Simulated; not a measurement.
## Is this CuNi stable against decomposition?

These are results of DFT PBE, scalar-relativistic, plane waves, PAW, not measurements. All cells share a 420 eV cutoff and Γ-centred k meshes spaced about 0.3 Å⁻¹ or finer (0.25 for metals, 2π included). Spin is collinear.

Energies over the elements count from the elements' standard structures at the same level, with no fitted energy shifts.

Temperature and zero-point effects are left out. For metals, differences of a few meV/atom aren't resolved. The magnetic state reached may not be the lowest.

The competitors are the elements and 3 reference phases of this chemical system (from databases or known types: Cu3Ni, CuNi, CuNi3), relaxed at the same level; other known phases may be missing.


```yaml
crystal:
  lattice:
    - [2.52869, 0.00000, 0.00000]
    - [0.00000, 2.52869, 0.00000]
    - [0.00000, 0.00000, 10.68917]
  atoms:
    - { symbol: Cu, position: [0.50000, 0.50000, 0.82751] }
    - { symbol: Cu, position: [0.00000, 0.00000, 0.00000] }
    - { symbol: Cu, position: [0.50000, 0.50000, 0.17250] }
    - { symbol: Ni, position: [0.00000, 0.00000, 0.65922] }
    - { symbol: Ni, position: [0.00000, 0.00000, 0.34078] }
    - { symbol: Ni, position: [0.50000, 0.50000, 0.50000] }
```

Task: Where does it stand against these competitors?

Result: Not stable. Its formation energy is 0.011 eV/atom. The lowest competing mixture at this composition is this:

```json
{"phase": "Cu", "space group": "-", "source": "element", "share of atoms": "0.5000", "ΔE_f (eV/atom)": "-0.0001"}
{"phase": "Ni", "space group": "-", "source": "element", "share of atoms": "0.5000", "ΔE_f (eV/atom)": "-0.0004"}
```

The lowest database cells of Cu (-0.0001) and Ni (-0.0004) lie slightly below the reference, hence the non-zero entries.

The mixture lies at 0.000 eV/atom, and the candidate lies 11 meV/atom above it. The candidate matches no cell in the subsets of the Crystallography Open Database and the Materials Project at hand. Such a margin is small enough for a metastable phase. Phonons aren't part of this comparison. It carries parallel moments up to 0.6 μB.
